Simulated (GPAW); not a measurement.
# HfS2 (P-3m1) in GPAW: a series of runs

Aim: see how the results for HfS2 move with the level of theory and the settings. Levels: LDA, AM05, PBEsol. Tasks: G0W0 quasiparticle levels.

Everything below comes from runs of GPAW 26.7.0. Logs are shortened: lines on timing, memory, paths and dates and some standing lists are left out, and cuts for length are marked. The log counts tension as positive stress, the text compression.

### Step 1. The structure

It takes space group P-3m1 (No. 164, trigonal). The conventional cell has a = 3.640 Å, b = 3.640 Å, c = 6.056 Å, α = 90.00°, β = 90.00°, γ = 120.00°. Hf (site symmetry -3m) is surrounded by 6 S at 2.54 Å. S (site symmetry 3m) is surrounded by 3 Hf at 2.54 Å.

The cell is a database's computed one.

### Step 2. G0W0 quasiparticle levels, LDA

Contents of run.py:

```python
import json
import numpy as np
from ase.dft.bandgap import bandgap
from ase.io import read, write
from gpaw import GPAW, PW
from gpaw.response.g0w0 import G0W0

atoms = read('POSCAR')

calc = GPAW(mode=PW(500),
            xc='LDA',
            kpts={'size': (3, 3, 2), 'gamma': True},
            occupations={'name': 'fermi-dirac', 'width': 0.001},
            nbands=24,
            convergence={'density': 1e-06},
            maxiter=150,
            txt='gpaw.txt')
atoms.calc = calc
energy = atoms.get_potential_energy()
calc.write('gs.gpw')
write('result.traj', atoms)
print(f'Energy: {energy:.6f} eV')
print('Fermi level:', round(calc.get_fermi_level(), 4), 'eV')
print(f'Gap: {bandgap(calc)[0]:.4f} eV, direct: {bandgap(calc, direct=True)[0]:.4f} eV')

calc.diagonalize_full_hamiltonian(nbands=161)
calc.write('full.gpw', mode='all')

ibz = calc.get_ibz_k_points()
gap, vbm, cbm = bandgap(calc, output=None)
gap, direct, _ = bandgap(calc, direct=True, output=None)
gamma = int(np.abs(ibz).sum(1).argmin())
kpts = sorted({gamma, vbm[1], cbm[1], direct[1]})
gw = G0W0(calc='full.gpw',
          filename='gw',
          ecut=100,
          ecut_extrapolation=True,
          relbands=(-2, 2),
          kpts=kpts,
          integrate_gamma='WS',
          ppa=True)
gw.calculate()
results = {mode: {key: np.asarray(r[key]).tolist() for key in ['f', 'eps', 'vxc', 'exx', 'sigma', 'Z', 'qp', 'sigma_eskn']}
           for mode, r in gw.all_results.items()}
json.dump({'kpts': ibz[kpts].tolist(), 'results': results}, open('gw.json', 'w'))
for mode, r in results.items():
    f, qp = np.array(r['f']), np.array(r['qp'])
    print(mode, 'quasiparticle energies (eV):')
    print(qp.round(3))
    print(mode, 'gap:', round(qp[f < 0.5].min() - qp[f > 0.5].max(), 4), 'eV')
```

Contents of POSCAR:

```
HfS2
1.0
    3.6396641800      0.0000000000      0.0000000000
   -1.8198320900      3.1520416411      0.0000000000
    0.0000000000      0.0000000000      6.0555624700
Hf S
1 2
Direct
    0.0000000000      0.0000000000      0.0000000000
    0.3333333333      0.6666666667      0.2360479500
    0.6666666667      0.3333333333      0.7639520500
```

Potentials or basis: the program's PAW data sets (release 1.2.1) made for this functional, pw.

Started as:

```sh
$ OMP_NUM_THREADS=1 python run.py
```

gpaw.txt:

```text
__  _  _
 | _ |_)|_||  |
 |__||  | ||/\| - 26.7.0

Input parameters:
  mode=PW(ecut=500.0),
  convergence={'density': 1e-06},
  kpts=MonkhorstPack(size=(3, 3, 2), gamma=True),
  maxiter=150,
  nbands=24,
  occupations=Occupations(name='fermi-dirac', width=0.001),
  xc=XC(name='LDA')

Diagonalizing LCAO Hamiltonian
Converting LCAO to pw mode

            S

        S

       Hf

Atoms  # Å, Bohr magnetons
|   | symbol |         x |        y |        z |    initial magnetic moments |
|---|--------|-----------|----------|----------|-----------------------------|
| 0 |     Hf |  0.000000 | 0.000000 | 0.000000 | ( 0.0000,  0.0000,  0.0000) |
| 1 |      S | -0.000000 | 2.101361 | 1.429403 | ( 0.0000,  0.0000,  0.0000) |
| 2 |      S |  1.819832 | 1.050681 | 4.626159 | ( 0.0000,  0.0000,  0.0000) |

Unit cell  # Å
| periodic |         x |        y |        z |  lengths |     angles |
|----------|-----------|----------|----------|----------|------------|
|      yes |  3.639664 | 0.000000 | 0.000000 | 3.639664 |  90.000000 |
|      yes | -1.819832 | 3.152042 | 0.000000 | 3.639664 |  90.000000 |
|      yes |  0.000000 | 0.000000 | 6.055562 | 6.055562 | 120.000000 |

Number of symmetries: 12
Symmetry operations  # r_c * U_cc + t_c -> r_c
|    | kind |            matrix            |
|----|------|------------------------------|
|  0 |  σ   |  1, 1, 0,  0,-1, 0,  0, 0, 1 |
|  1 |  S6  |  1, 1, 0, -1, 0, 0,  0, 0,-1 |
|  2 |  E   |  1, 0, 0,  0, 1, 0,  0, 0, 1 |
|  3 |  C2  |  1, 0, 0, -1,-1, 0,  0, 0,-1 |
|  4 |  C2  |  0, 1, 0,  1, 0, 0,  0, 0,-1 |
|  5 |  C3  |  0, 1, 0, -1,-1, 0,  0, 0, 1 |
|  6 |  S6  |  0,-1, 0,  1, 1, 0,  0, 0,-1 |
|  7 |  σ   |  0,-1, 0, -1, 0, 0,  0, 0, 1 |
|  8 |  σ   | -1, 0, 0,  1, 1, 0,  0, 0, 1 |
|  9 |  i   | -1, 0, 0,  0,-1, 0,  0, 0,-1 |
| 10 |  C3  | -1,-1, 0,  1, 0, 0,  0, 0, 1 |
| 11 |  C2  | -1,-1, 0,  0, 1, 0,  0, 0,-1 |

BZ-sampling:
  Number of BZ points: 18
  Number of IBZ points: 6

  Monkhorst-Pack size: [3, 3, 2]
  Monkhorst-Pack shift: [0.0, 0.0, 0.25]

K-points  # in reciprocal-cell coordinates
|   |                                coordinates |     weight |
|---|--------------------------------------------|------------|
| 0 | (  0.00000000,   0.00000000,   0.00000000) | 0.05555556 |
| 1 | (  0.00000000,   0.00000000,   0.50000000) | 0.05555556 |
| 2 | (  0.33333333,   0.00000000,   0.00000000) | 0.33333333 |
| 3 | (  0.33333333,   0.00000000,   0.50000000) | 0.33333333 |
| 4 | (  0.33333333,   0.33333333,   0.00000000) | 0.11111111 |
| 5 | (  0.33333333,   0.33333333,   0.50000000) | 0.11111111 |

Plane wave coefficients: 1798
Cutoff: 500.0 eV

Spin-components: 1 (collinear spins)
Bands:           24
Projectors:      16
Spin-degeneracy: 2
Datatype:        complex128

Parallelization:
  kpt:    1
  domain: 1
  band:   1

Density:
  Valence electrons: 24.0
  Components: 1
  Grid points: [20 20 32]
  Charge: 0.0  # |e|

Potential:
  Grid points: [20 20 32]

species:
  Hf:
    name:    Hafnium
    Z:       72.0
    valence: 12
    core:    60
    charge:  0.0  # [|e|]
    compensation charges:
      type: gauss
      rc: 0.41  # [Å]
      lmax: 2
    cutoffs:
      filter: 2.36  # [Å]
      core: 4.02  # [Å]
    projectors
    | kind |    occ | energy [eV] | rcut [Å] |
    |------|--------|-------------|----------|
    |   5s |  2.000 |     -66.988 |    1.397 |
    |   6s |  2.000 |      -5.250 |    1.397 |
    |   5p |  6.000 |     -35.740 |    1.307 |
    |   6p |  0.000 |      -1.470 |    1.307 |
    |   5d |  2.000 |      -2.880 |    1.334 |
    |    d |        |      24.331 |    1.334 |

    Using partial waves for Hf as LCAO basis

  S:
    name:    Sulfur
    Z:       16.0
    valence: 6
    core:    10
    charge:  0.0  # [|e|]
    compensation charges:
      type: gauss
      rc: 0.24  # [Å]
      lmax: 2
    cutoffs:
      filter: 1.77  # [Å]
      core: 1.66  # [Å]
    projectors
    | kind |    occ | energy [eV] | rcut [Å] |
    |------|--------|-------------|----------|
    |   3s |  2.000 |     -17.278 |    0.974 |
    |   3p |  4.000 |      -7.106 |    0.979 |
    |    s |        |       9.933 |    0.974 |
    |    p |        |      20.105 |    0.979 |
    |    d |        |       0.000 |    0.900 |

    Using partial waves for S as LCAO basis

Reference energy: -431290.496375  # eV

eigensolver:
  PPCG
  Converge bands: occupied
  niter=2

density mixing:
  MSR1-Mixer
  Pratt-step length: 0.05
  Maximum mixing coefficient: 0.75
  Old densities: 10
  SVD Regularization: 0.005
  Good broyden scale: 1.0
  Trust region scale: 1.0
  Backstep threshold: 4.0
  History deletion threshold: 6.0
  Fourier metric: weight=20.0, sigma=0.015

occupation numbers:
  Fermi-Dirac:
    width: 0.0010  # eV

poisson solver:
  ecut: 4000.0  # eV

xc functional:
  name: None

convergence criteria:
- Maximum integral of absolute [dens]ity change: 1e-06 electrons / valence electron
- Maximum [total energy] change in last 3 cyles: 0.0005 eV / valence electron
- Maximum integral of absolute [eigenst]ate change: 4e-08 eV^2 / valence electron
maximum number of iterations: 150

SCF iterations
|iter     | |      energy | eigst |  dens |
|---------|-|-------------|-------|-------|
|iter:   1| |  -23.109023 | -0.05 |       |
|iter:   2| |  -22.907825 | -1.93 | -1.01 |
|iter:   3| |  -22.206174 | -1.27 | -1.06 |
|iter:   4| |  -22.192737 | -2.50 | -1.58 |
|iter:   5| |  -22.184594 | -3.30 | -1.84 |
|iter:   6| |  -22.182758c| -3.86 | -2.10 |
|iter:   7| |  -22.182760c| -5.66 | -3.33 |
|iter:   8| |  -22.182761c| -6.96 | -3.78 |
|iter:   9| |  -22.182761c| -7.71c| -4.79 |
|iter:  10| |  -22.182761c| -8.37c| -5.54 |
|iter:  11| |  -22.182761c| -8.82c| -6.01c|

Converged in 11 steps
Energy contributions relative to reference atoms: (reference = -431290.496375)

Energy contributions:
  Kinetic:          16.829861
  Coulomb:         -19.464924
  Zero:             -0.315776
  External:          0.000000
  Xc:              -19.231921
  Entropy:          -0.000000
  Spinorbit:         0.000000
  ----------------------------
  Free energy:     -22.182761
  Extrapolated:    -22.182761

dipole moment: (-6.631318, -11.485780, -22.065971)  # |e|*Ang

Fermi level: 5.401
Eigenvalues  # (at kpt = [0.000, 0.000, 0.000])
| band index |      eig [eV] | occ [0-2] |
|------------|---------------|-----------|
|          0 |       -57.341 |     2.000 |
|        ... |               |           |
|          4 |        -8.340 |     2.000 |
|          5 |        -6.658 |     2.000 |
|          6 |        -0.006 |     2.000 |
|          7 |         1.836 |     2.000 |
|          8 |         1.836 |     2.000 |
|          9 |         4.562 |     2.000 |
[... 8 lines left out ...]
|         18 |        10.333 |     0.000 |
|         19 |        14.089 |     0.000 |
|        ... |               |           |
|         23 |        18.544 |     0.000 |

Gap: 1.180 eV
Transition (v -> c):
  (s=0, k=0, n=11, [0.00, 0.00, 0.00]) -> (s=0, k=3, n=12, [0.33, 0.00, 0.50])
Direct/indirect transitions are different
Direct gap: 1.802 eV
Transition at: (s=0, k=0, n=11, [0.00, 0.00, 0.00])
# Writing to gs.gpw (mode='')

Matrix size: 1798x1798
# Writing to full.gpw (mode='all')
```

Run time: 91 s. Hardware: 1 thread of AMD EPYC 7B13 (Zen 3), shared host; peak memory 0.45 GiB.

These settings aren't checked as converged: the numbers below hold their error.

What came out:

```yaml
Free_energy: -22.1828 eV
Band_gap_on_the_k_mesh_mean-field_level: 1.18 eV, indirect (least direct gap 1.80 eV)
Quasiparticle_gap: 2.48 eV
Least_direct_quasiparticle_gap: 3.31 eV
```

Caveat: the k mesh is coarse (spacing up to 0.66 Å⁻¹), so the values aren't converged; the quasiparticle gap is taken among the few k points that were corrected; the k mesh is too small for a converged quasiparticle gap; the long-wavelength limit can be off by several per cent where d states take part; spin-orbit coupling is left out, which moves the levels of the heavy elements; an odd mesh through Γ misses points on the zone boundary, where band edges often lie.

### Step 3. G0W0 quasiparticle levels, AM05

Edit run.py of step 2 so:

```diff
@@ -4,4 +4,6 @@
 from ase.io import read, write
-from gpaw import GPAW, PW
+from gpaw import GPAW, PW, setup_paths
 from gpaw.response.g0w0 import G0W0
+
+setup_paths.insert(0, '.')
 
@@ -10,3 +12,3 @@
 calc = GPAW(mode=PW(500),
-            xc='LDA',
+            xc='AM05',
             kpts={'size': (3, 3, 2), 'gamma': True},
```

POSCAR is that of step 2.

Potentials or basis: PAW data sets generated in the run's folder for this functional, pw.

Started as:

```sh
$ gpaw-setup -x -f AM05 Hf S
$ OMP_NUM_THREADS=1 python run.py
```

gpaw.txt:

```text
__  _  _
 | _ |_)|_||  |
 |__||  | ||/\| - 26.7.0

Input parameters:
  mode=PW(ecut=500.0),
  convergence={'density': 1e-06},
  kpts=MonkhorstPack(size=(3, 3, 2), gamma=True),
  maxiter=150,
  nbands=24,
  occupations=Occupations(name='fermi-dirac', width=0.001),
  xc=XC(name='AM05')

Diagonalizing LCAO Hamiltonian
Converting LCAO to pw mode

            S

        S

       Hf

Atoms  # Å, Bohr magnetons
|   | symbol |         x |        y |        z |    initial magnetic moments |
|---|--------|-----------|----------|----------|-----------------------------|
| 0 |     Hf |  0.000000 | 0.000000 | 0.000000 | ( 0.0000,  0.0000,  0.0000) |
| 1 |      S | -0.000000 | 2.101361 | 1.429403 | ( 0.0000,  0.0000,  0.0000) |
| 2 |      S |  1.819832 | 1.050681 | 4.626159 | ( 0.0000,  0.0000,  0.0000) |

Unit cell  # Å
| periodic |         x |        y |        z |  lengths |     angles |
|----------|-----------|----------|----------|----------|------------|
|      yes |  3.639664 | 0.000000 | 0.000000 | 3.639664 |  90.000000 |
|      yes | -1.819832 | 3.152042 | 0.000000 | 3.639664 |  90.000000 |
|      yes |  0.000000 | 0.000000 | 6.055562 | 6.055562 | 120.000000 |

Number of symmetries: 12
Symmetry operations  # r_c * U_cc + t_c -> r_c
|    | kind |            matrix            |
|----|------|------------------------------|
|  0 |  σ   |  1, 1, 0,  0,-1, 0,  0, 0, 1 |
|  1 |  S6  |  1, 1, 0, -1, 0, 0,  0, 0,-1 |
|  2 |  E   |  1, 0, 0,  0, 1, 0,  0, 0, 1 |
|  3 |  C2  |  1, 0, 0, -1,-1, 0,  0, 0,-1 |
[... 123 lines left out ...]
  ecut: 4000.0  # eV

xc functional:
  name: AM05 with 2 nearest neighbor stencil

convergence criteria:
- Maximum integral of absolute [dens]ity change: 1e-06 electrons / valence electron
- Maximum [total energy] change in last 3 cyles: 0.0005 eV / valence electron
- Maximum integral of absolute [eigenst]ate change: 4e-08 eV^2 / valence electron
maximum number of iterations: 150

SCF iterations
|iter     | |      energy | eigst |  dens |
|---------|-|-------------|-------|-------|
|iter:   1| |  -21.512125 | -0.05 |       |
|iter:   2| |  -21.324387 | -1.91 | -1.02 |
|iter:   3| |  -20.664931 | -1.25 | -1.06 |
|iter:   4| |  -20.655881 | -2.42 | -1.57 |
|iter:   5| |  -20.647208 | -3.26 | -1.82 |
|iter:   6| |  -20.646658c| -3.73 | -2.08 |
|iter:   7| |  -20.646667c| -5.54 | -3.30 |
|iter:   8| |  -20.646669c| -6.91 | -3.72 |
|iter:   9| |  -20.646669c| -7.43c| -4.60 |
|iter:  10| |  -20.646669c| -8.22c| -5.42 |
|iter:  11| |  -20.646669c| -8.80c| -5.85 |
|iter:  12| |  -20.646669c| -9.30c| -6.56c|

Converged in 12 steps
Energy contributions relative to reference atoms: (reference = -431306.599409)

Energy contributions:
  Kinetic:          19.646865
  Coulomb:         -22.065762
  Zero:             -0.286626
  External:          0.000000
  Xc:              -17.941145
  Entropy:          -0.000000
  Spinorbit:         0.000000
  ----------------------------
  Free energy:     -20.646669
  Extrapolated:    -20.646669

dipole moment: (-6.611587, -11.451605, -22.000316)  # |e|*Ang

Fermi level: 5.609
Eigenvalues  # (at kpt = [0.000, 0.000, 0.000])
| band index |      eig [eV] | occ [0-2] |
|------------|---------------|-----------|
|          0 |       -57.172 |     2.000 |
|        ... |               |           |
|          4 |        -8.134 |     2.000 |
|          5 |        -6.461 |     2.000 |
|          6 |         0.239 |     2.000 |
|          7 |         2.050 |     2.000 |
|          8 |         2.050 |     2.000 |
|          9 |         4.765 |     2.000 |
[... 8 lines left out ...]
|         18 |        10.608 |     0.000 |
|         19 |        14.345 |     0.000 |
|        ... |               |           |
|         23 |        18.867 |     0.000 |

Gap: 1.285 eV
Transition (v -> c):
  (s=0, k=0, n=11, [0.00, 0.00, 0.00]) -> (s=0, k=3, n=12, [0.33, 0.00, 0.50])
Direct/indirect transitions are different
Direct gap: 1.912 eV
Transition at: (s=0, k=0, n=11, [0.00, 0.00, 0.00])
# Writing to gs.gpw (mode='')

Matrix size: 1798x1798
# Writing to full.gpw (mode='all')
```

stdout:

```text
Energy: -20.646669 eV
Fermi level: 5.6094 eV
Gap: 1.2851 eV, direct: 1.9119 eV
IBZ(<points: 6, symmetries: 12>)
Occupied bands: 12
Calculating eigenvalues:
  k-points: 2
  Bands: 10-13 (inclusive)
HSE06-eigenvalue shifts:
  min: -2.810 eV
  ave: 1.397 eV
  max: 6.096 eV
GW quasiparticle energies (eV):
[[[3.976 3.976 7.362 7.361]
  [2.897 3.116 6.535 9.197]]]
GW gap: 2.5583 eV
```

Wall time 94 s (1 thread of AMD EPYC 7B13 (Zen 3), shared host); peak memory 0.45 GiB.

The run converged, but some of its settings lie outside the range that counts as converged, so its numbers aren't taken as properties of the crystal.

Results:

```yaml
Free_energy: -20.6467 eV
Band_gap_on_the_k_mesh_mean-field_level: 1.29 eV, indirect (least direct gap 1.91 eV)
Quasiparticle_gap: 2.56 eV
Least_direct_quasiparticle_gap: 3.39 eV
```

Caveat: the k mesh is coarse (spacing up to 0.66 Å⁻¹), so the values aren't converged; the quasiparticle gap is taken among the few k points that were corrected; the k mesh is too small for a converged quasiparticle gap; the long-wavelength limit can be off by several per cent where d states take part; spin-orbit coupling is left out, which moves the levels of the heavy elements; an odd mesh through Γ misses points on the zone boundary, where band edges often lie.

### Step 4. G0W0 quasiparticle levels, PBEsol

Edit run.py of step 3 so:

```diff
@@ -12,3 +12,3 @@
 calc = GPAW(mode=PW(500),
-            xc='AM05',
+            xc='PBEsol',
             kpts={'size': (3, 3, 2), 'gamma': True},
```

POSCAR is that of step 3.

Potentials or basis: PAW data sets generated in the run's folder for this functional, pw.

Started as:

```sh
$ gpaw-setup -x -f PBEsol Hf S
$ OMP_NUM_THREADS=1 python run.py
```

gpaw.txt:

```text
__  _  _
 | _ |_)|_||  |
 |__||  | ||/\| - 26.7.0

Input parameters:
  mode=PW(ecut=500.0),
  convergence={'density': 1e-06},
  kpts=MonkhorstPack(size=(3, 3, 2), gamma=True),
  maxiter=150,
  nbands=24,
  occupations=Occupations(name='fermi-dirac', width=0.001),
  xc=XC(name='PBEsol')

Diagonalizing LCAO Hamiltonian
Converting LCAO to pw mode

            S

        S

       Hf

Atoms  # Å, Bohr magnetons
|   | symbol |         x |        y |        z |    initial magnetic moments |
|---|--------|-----------|----------|----------|-----------------------------|
| 0 |     Hf |  0.000000 | 0.000000 | 0.000000 | ( 0.0000,  0.0000,  0.0000) |
| 1 |      S | -0.000000 | 2.101361 | 1.429403 | ( 0.0000,  0.0000,  0.0000) |
| 2 |      S |  1.819832 | 1.050681 | 4.626159 | ( 0.0000,  0.0000,  0.0000) |

Unit cell  # Å
| periodic |         x |        y |        z |  lengths |     angles |
[... 155 lines left out ...]
|iter:   6| |  -21.333445c| -3.80 | -2.10 |
|iter:   7| |  -21.333450c| -5.62 | -3.35 |
|iter:   8| |  -21.333452c| -6.97 | -3.78 |
|iter:   9| |  -21.333452c| -7.54c| -4.66 |
|iter:  10| |  -21.333452c| -8.28c| -5.52 |
|iter:  11| |  -21.333452c| -8.81c| -5.99 |
|iter:  12| |  -21.333452c| -9.29c| -6.57c|

Converged in 12 steps
Energy contributions relative to reference atoms: (reference = -431442.773977)

Energy contributions:
  Kinetic:          18.861884
  Coulomb:         -21.376033
  Zero:             -0.288989
  External:          0.000000
  Xc:              -18.530314
  Entropy:          -0.000000
  Spinorbit:         0.000000
  ----------------------------
  Free energy:     -21.333452
  Extrapolated:    -21.333452

dipole moment: (-6.618724, -11.463967, -22.024064)  # |e|*Ang

Fermi level: 5.574
Eigenvalues  # (at kpt = [0.000, 0.000, 0.000])
| band index |      eig [eV] | occ [0-2] |
|------------|---------------|-----------|
|          0 |       -57.167 |     2.000 |
|        ... |               |           |
|          4 |        -8.212 |     2.000 |
|          5 |        -6.538 |     2.000 |
|          6 |         0.167 |     2.000 |
|          7 |         2.000 |     2.000 |
|          8 |         2.000 |     2.000 |
|          9 |         4.715 |     2.000 |
[... 8 lines left out ...]
|         18 |        10.504 |     0.000 |
|         19 |        14.263 |     0.000 |
|        ... |               |           |
|         23 |        18.770 |     0.000 |

Gap: 1.258 eV
Transition (v -> c):
  (s=0, k=0, n=11, [0.00, 0.00, 0.00]) -> (s=0, k=3, n=12, [0.33, 0.00, 0.50])
Direct/indirect transitions are different
Direct gap: 1.894 eV
Transition at: (s=0, k=0, n=11, [0.00, 0.00, 0.00])
# Writing to gs.gpw (mode='')

Matrix size: 1798x1798
# Writing to full.gpw (mode='all')
```

Run time: 94 s. Hardware: 1 thread of AMD EPYC 7B13 (Zen 3), shared host; peak memory 0.45 GiB.

The run converged, but some of its settings lie outside the range that counts as converged, so its numbers aren't taken as properties of the crystal.

Results:

```yaml
Free_energy: -21.3335 eV
Band_gap_on_the_k_mesh_mean-field_level: 1.26 eV, indirect (least direct gap 1.89 eV)
Quasiparticle_gap: 2.52 eV
Least_direct_quasiparticle_gap: 3.34 eV
```

Caveat: the k mesh is coarse (spacing up to 0.66 Å⁻¹), so the values aren't converged; the quasiparticle gap is taken among the few k points that were corrected; the k mesh is too small for a converged quasiparticle gap; the long-wavelength limit can be off by several per cent where d states take part; spin-orbit coupling is left out, which moves the levels of the heavy elements; an odd mesh through Γ misses points on the zone boundary, where band edges often lie.
